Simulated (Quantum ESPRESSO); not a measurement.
# CuPd (Skaergaardite) in Quantum ESPRESSO: the effect of target pressure

CuPd (Skaergaardite):

```
CELL_PARAMETERS angstrom
2.98800 0.00000 0.00000
0.00000 2.98800 0.00000
0.00000 0.00000 2.98800
ATOMIC_POSITIONS crystal
Pd 0.50000 0.50000 0.50000
Cu 0.00000 0.00000 0.00000
```

Alike in all runs:

```yaml
Program: Quantum ESPRESSO 7.5
Task: relaxation of cell and atoms
Functional: PBEsol
Potentials_or_basis: GBRV 1.5 PBEsol
Cutoff: 871 eV
Density_cutoff: 7007 eV
k_mesh: 9 × 9 × 9
Occupations: fermi-dirac, width 0.05 eV
Spin: no spin polarisation
```

Each run relaxes the cell or the atoms first.

```tsv
target pressure	relaxed volume (Å³/atom)
0 GPa	13.02
2 GPa	12.88
5 GPa	?
10 GPa	12.41
20 GPa	11.94
30 GPa	11.56
```

What does the run with target pressure 5 GPa give?

Relaxed volume 12.70 Å³/atom.

Worked out: In Murnaghan's law V^(-B') rises as a straight line in P. The other rows fit best with B' = 5.0, V0 = 13.02 Å³/atom and B0 = 185 GPa, which gives 12.69 Å³/atom at 5 GPa, against the run's 12.70.

Timing: 6 timed runs behind this (PBEsol cell relaxation; inputs of 2 atoms) took 46 to 67 s of wall time each (median 56 s), on 2 MPI ranks of Arm Neoverse V2. Launch command: `OMP_NUM_THREADS=1 mpirun -n 2 pw.x -nk 2 -in pw.in > pw.out`. The hosts were shared with other jobs.
